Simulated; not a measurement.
CaAs2Pd2:

```
CELL_PARAMETERS angstrom
-2.15490 2.15490 5.11336
2.15490 -2.15490 5.11336
2.15490 2.15490 -5.11336
ATOMIC_POSITIONS crystal
Pd 0.25000 0.75000 0.50000
Pd 0.75000 0.25000 0.50000
As 0.62025 0.62025 0.00000
As 0.37975 0.37975 0.00000
Ca 0.00000 0.00000 0.00000
```

The cell is a database's computed one.

Base run:

| Quantity | Value |
| --- | --- |
| Program | unnamed code |
| Functional | PBE |
| Potentials or basis | built-in PAW |
| Cutoff | 420 eV (not typed: the program's choice for these potentials) |
| k mesh | 7 × 7 × 7 |
| Occupations | fermi-dirac, width 0.05 eV |
| Spin | spin-orbit coupling, no magnetisation |

Its results: band gap on the k mesh none (metal or under the smearing width); pressure 2.1 GPa; largest force 0.014 eV/Å.

Task: The run is repeated on the same cell with these changes: functional from PBE to PBEsol. What comes out?

Result: Band gap on the k mesh none (metal or under the smearing width); pressure -2.7 GPa; largest force 0.254 eV/Å.

PBEsol binds more tightly than PBE, so the same cell stands under less pressure.

Caveats: the PAW data sets come from PBE, with cores solved anew for the run's functional, which leaves a small shift of forces and pressure (some runs).

Wall time of the runs with 5 atoms in the input: PBEsol band structure with spin-orbit coupling, 82 s on 2 threads of AMD EPYC 9R45 (Zen 5); PBE band structure with spin-orbit coupling, 2.2 min on 2 threads of Intel Xeon Platinum 8488C (Sapphire Rapids). The times give a sense of scale, and aren't a controlled comparison. The hosts were shared, so the times are rough. The program was a development build.
